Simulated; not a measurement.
This script makes an average intercalation voltage of K2HgMoF6 and its K-free host with the Python package of the program (0.2.0).

`k2hgmof6.py`
```python
"""Removing K from K2HgMoF6: voltage and change of volume, after relaxing cells and atoms."""

from collections import Counter
import warnings

import dft as az
import numpy as np

PHASES = {
    "K2HgMoF6": (
        [(0.0, 4.87971, 4.87971), (4.87971, 0.0, 4.87971), (4.87971, 4.87971, 0.0)],
        [
            ("K", (0.25, 0.25, 0.25)),
            ("K", (0.75, 0.75, 0.75)),
            ("Hg", (0.5, 0.5, 0.5)),
            ("Mo", (0.0, 0.0, 0.0)),
            ("F", (0.20313, 0.20313, 0.79687)),
            ("F", (0.20313, 0.79687, 0.79687)),
            ("F", (0.79687, 0.79687, 0.20313)),
            ("F", (0.20313, 0.79687, 0.20313)),
            ("F", (0.79687, 0.20313, 0.79687)),
            ("F", (0.79687, 0.20313, 0.20313)),
        ],
    ),
    "K": (
        [(-2.6125, 2.6125, 2.6125), (2.6125, -2.6125, 2.6125), (2.6125, 2.6125, -2.6125)],
        [
            ("K", (0.0, 0.0, 0.0)),
        ],
    ),
}
MOMENTS = {"Mo": 1.0}  # parallel starting moments in muB


def build(vectors, sites):
    crystal = az.Crystal(lattice=az.Lattice.of(vectors))
    for symbol, position in sites:
        crystal = crystal.atom(symbol, position)
    return crystal

POLARISED = {"HgMoF6", "K2HgMoF6"}

ELEMENTS = {"K"}


def solve(name, crystal):
    calc = crystal.calculation()
    calc = calc.functional(exchange="slater", correlation="pbesol").basis(28 * az.Ry)
    calc = calc.accuracy("medium")
    calc = calc.scf(tolerance=1e-05, max_iterations=80).kpoints(spacing=0.3)
    calc = calc.occupations("cold", width=0.1)
    calc = calc.band_table()
    if "Mo" in crystal.species() and name not in ELEMENTS:
        calc = calc.hubbard("Mo", "d", u_eff=3.0)
    if name in POLARISED:
        calc = calc.spin("collinear")
    calc = calc.relax(force_tolerance=0.03, cell=True)
    return calc.run(threads=1, backend="cpu")


def counts(outcome):
    return Counter(site.symbol for site in outcome.lattice.sites)


def gap_ev(outcome):
    # nan where the run reports no band edges: a metal, overlapping bands, or a gap that is small against the smearing
    edges = outcome.report.get("band_edges_ev")
    return edges[1] - edges[0] if edges else float("nan")

warnings.simplefilter("ignore", az.DeckWarning)

phases = {name: build(*cell) for name, cell in PHASES.items()}
for name in ["K2HgMoF6"]:
    phases[name] = phases[name].moments({e: m for e, m in MOMENTS.items() if e in phases[name].species()})
# the host keeps the framework and loses every mobile ion
host = phases["K2HgMoF6"].resolved()
for site in phases["K2HgMoF6"].resolved().sites:
    if site.symbol == "K":
        host = host.vacancy("K", at=site.position)
phases["HgMoF6"] = host.resolved()

done = {}
for name, crystal in phases.items():
    done[name] = solve(name, crystal)
    print(f"{name}: {done[name].report['energy_sigma0_ev']:.4f} eV, {len(done[name].lattice.sites)} atoms")

full, empty, metal = done["K2HgMoF6"], done["HgMoF6"], done["K"]
n = counts(full)["K"]
reaction = full.report["energy_sigma0_ev"] - empty.report["energy_sigma0_ev"] - n * metal.report["energy_sigma0_ev"] / len(metal.lattice.sites)
voltage = -reaction / n
v_full, v_empty = (abs(np.linalg.det(o.lattice.cell_ang)) for o in (full, empty))
print(f"average voltage {voltage:.3f} V for {n} K per cell")
print(f"cell volume {v_empty:.2f} -> {v_full:.2f} A^3 on insertion ({100 * (v_full / v_empty - 1):+.1f} %)")
```

What average voltage follows, and how does the cell's volume answer?

The average voltage against K metal is 3.525 V for 2 K a cell, and insertion changes the volume by -17.0 %.

What the script printed:

```console
$ python k2hgmof6.py
RunWarning: this relaxation goes on in a lower state, found at its end (end_state_compared): <dir> holds labels of the higher one, and is kept as <dir>
K2HgMoF6: -25923.6441 eV, 10 atoms
K: -1478.9832 eV, 1 atoms
RunWarning: the net moment that the starting moments add up to was not kept: the SCF closed with a net magnetisation of 1.5e-2 μB in size, at most 0.1 of the 1 μB that the starting moments add up to as vectors. Its absolute magnetisation is 1.2e0 μB, where [...]
RunWarning: the starting moments were not kept: the SCF closed with an absolute magnetisation of 1.1e-1 μB, 9.5e-2 μB with each atom counted by its net moment, where they sum to 1 μB in size (1 site). That is at most 0.1 of that sum. The system's moment may [...]
HgMoF6: -22958.6285 eV, 8 atoms
average voltage 3.525 V for 2 K per cell
cell volume 214.52 -> 178.15 A^3 on insertion (-17.0 %)
```
(Warnings from the package without file and line, shortened, repeats left out.)

What to keep in mind:
- The settings weren't tested for convergence.
- The cutoff lies under the one recommended for these potentials.
- The SCF didn't keep the moments it started from (some shrank, vanished or turned); what is printed is the state reached.
- U, its shell and the double counting are chosen to explore, and aren't derived for this compound.
- For the metals among these phases the mesh is modest: differences between phases can be off by up to 40 meV an atom.
- Spin-orbit coupling, which matters for elements this heavy, is left out.
- The cells come from databases of deposited and of computed structures, and not all need be stable phases.
- The emptied host keeps the framework's symmetry and may not be a stable phase; the voltage is an average over full removal at zero temperature. Magnetic phases start from parallel moments and may not end in their lowest magnetic state. Mesh, spin state and self-interaction can shift such a voltage by tenths of a volt. It is a formal energy of removing every such ion; where the cations can't give all the electrons, the anions are oxidised, and no electrode works so.
- The script silences the warnings on its input, which a real study should read.
- It ran for 23 min on 1 thread of Arm Neoverse V1 (shared host), peak memory 1.4 GiB.

(Lines on the test bed's own set-up are left out of the output.)
